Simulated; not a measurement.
Stress against strain in BeSe

```
CELL_PARAMETERS angstrom
0.00000 2.53500 2.53500
2.53500 0.00000 2.53500
2.53500 2.53500 0.00000
ATOMIC_POSITIONS crystal
Be 0.00000 0.00000 0.00000
Se 0.75000 0.75000 0.75000
```

Atoms are numbered in the order listed.

Conventional cell: a = 5.070 Å, b = 5.070 Å, c = 5.070 Å, α = 90.00°, β = 90.00°, γ = 90.00°. Be (atom 1) has 4 Se at 2.20 Å as nearest neighbours. Se (atom 2) is surrounded by 4 Be at 2.20 Å.

The cell is COD entry 9008837, as deposited and not checked against the literature; nothing was relaxed. It differs from other determinations.

Computed with DFT, PBEsol, all-electron LAPW, scalar-relativistic.

The runs use a Γ-centred 10×10×10 k mesh, Fermi–Dirac smearing of 0.03 eV, basis error target 0.5 meV/atom, no spin polarisation.

The strain is applied along the Cartesian axes of the cell as listed (the other components stay zero). Fractional coordinates are held (clamped ions).

σ is the change of stress from the unstrained cell, whose pressure is 2.92 GPa (positive in compression); in σ tension is positive, so slopes are stress–strain coefficients at that pressure.

Only quantities that a quadratic follows smoothly over the whole series are listed; rougher ones are left out.

| εxx = εyy | σzz (GPa) | σxx (GPa) |
| --- | --- | --- |
| -0.0300 | -4.40 | -7.06 |
| -0.0200 | -2.80 | -4.51 |
| 0.0000 | 0.00 | 0.00 |
| 0.0100 | 1.23 | 1.99 |
| 0.0200 | 2.35 | 3.83 |
| 0.0300 | 3.37 | 5.52 |

(1) Fit the series and read off the stiffness at zero strain.

(2) One run, at εxx = εyy = -0.0100, is withheld. Predict its row.

## Answers

(1) Least-squares fits y = p0 + p1 x + p2 x² to the rows give σzz (GPa): p1 = 129, p2 = -570; σxx (GPa): p1 = 209, p2 = -850. So 2 C12 = 129 GPa and C11 + C12 = 209 GPa.

(2) The fits give -1.35, -2.18; the run gave -1.34, -2.16.

Run times: 7 timed runs behind this (inputs of 2 atoms) took 17 to 26 s of wall time each (median 25 s), on one thread of Arm Neoverse V1 or Arm Neoverse V2. Launch command: `dft run input.yaml --threads 1 --pin off --max-ram 3072MiB --backend cpu --events-out ev --progress --plain --runs-dir out`. The hosts were shared with other jobs. The program was a development build.
